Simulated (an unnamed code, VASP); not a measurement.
## SiW3: VASP beside the unnamed code

Contents of INCAR:

```
SYSTEM = SiW3
PREC = Accurate ; ENCUT = 520
EDIFF = 1E-6 ; ISMEAR = 0
SIGMA = 0.1 ; LREAL = .FALSE.
LASPH = .TRUE. ; NELM = 100
ALGO = Fast ; ISIF = 2
LWAVE = .FALSE. ; LCHARG = .FALSE.
GGA = PE ; NBANDS = 31
```

KPOINTS

```
Automatic mesh
0
G
  12 12 12
  0 0 0
```

Contents of POSCAR:

```
SiW3
1.0
   -2.6913969225      2.5871499225      2.5871499225
    2.5871499225     -2.6913969225      2.5871499225
    2.5871499225      2.5871499225     -2.6913969225
Si W
1 3
Direct
   -0.0524573847     -0.0524573847     -0.0524573847
    0.5109068457      0.5285865841      0.0129639550
    0.5285865841      0.0129639550      0.5109068457
    0.0129639550      0.5109068457      0.5285865841
```

Input for the unnamed code:

```yaml
crystal:
  lattice:
    - [-2.6913969225, 2.5871499225, 2.5871499225]
    - [2.5871499225, -2.6913969225, 2.5871499225]
    - [2.5871499225, 2.5871499225, -2.6913969225]
  atoms:
    - { symbol: Si, position: [-0.0524573847, -0.0524573847, -0.0524573847] }
    - { symbol: W, position: [0.5109068457, 0.5285865841, 0.012963955] }
    - { symbol: W, position: [0.5285865841, 0.012963955, 0.5109068457] }
    - { symbol: W, position: [0.012963955, 0.5109068457, 0.5285865841] }
basis:
  ecutwfc: 420
kpoints:
  mp_grid: { grid: [12, 12, 12] }
hamiltonian:
  xc: pbe
scf:
  occupations: { method: gaussian, width: 0.1 }
output:
  forces: true
  stress: true
  eigenvalues: true
  populations: true
  write_density: true
  write_potential: true
  elf: true
  volumetric_format: npy
```

Alike in both runs: task single point; functional PBE; k mesh 12 × 12 × 12; occupations gaussian, width 0.1 eV; no spin polarisation.

|  | VASP | unnamed code |
| --- | --- | --- |
| version | VASP 6.6.1 | unnamed code |
| potentials or method | VASP PAW PBE potentials, release 64 (Si, W_sv) | scalar-relativistic, plane waves, PAW |
| plane-wave cutoff (eV) | 520 | 420 |
| valence electrons in the cell | 46 | 46 |

The unnamed code gave:

| Quantity | Value |
| --- | --- |
| gap on the k mesh at the Fermi level (eV) | none |
| pressure (GPa) | 8.9 |
| largest component of the traceless stress (GPa) | 5.88 |
| rms of the force components (eV/Å) | 0.982 |

**Question.** Which values does VASP return?

**Answer.** gap on the k mesh at the Fermi level (eV): none; pressure (GPa): 9.4; largest component of the traceless stress (GPa): 5.87; rms of the force components (eV/Å): 0.991.

Atom by atom the forces differ by 0.025 eV/Å (rms over components). A gap of «none» marks a metal or a gap that the smearing closes. With one functional, cell and mesh, what is left measures potentials, basis and numerics.

Caveats: forces of over 1 eV/Å show positions far from the minimum, so gaps and moduli don't describe the material at rest. The runs have no spin-orbit coupling, so splittings on W are missing.

How long it took:

|  | VASP | unnamed code |
| --- | --- | --- |
| wall time | not given | 121 s |
| run on | 1 core | 1 thread |
| processor | AMD EPYC 9R14 (Zen 4) | not recorded |
| launch command | `mpirun -np 1 vasp_std > vasp.out` | `dft run input.yaml --threads 1 --pin off --max-ram 1331MiB --backend cpu --events-out ev --progress --plain --runs-dir out` |

Each time is that of a single run on a host shared with other jobs, which can slow it. A run may also have computed things that aren't shown. The unnamed code was a development build. These times show the scale of the cost.
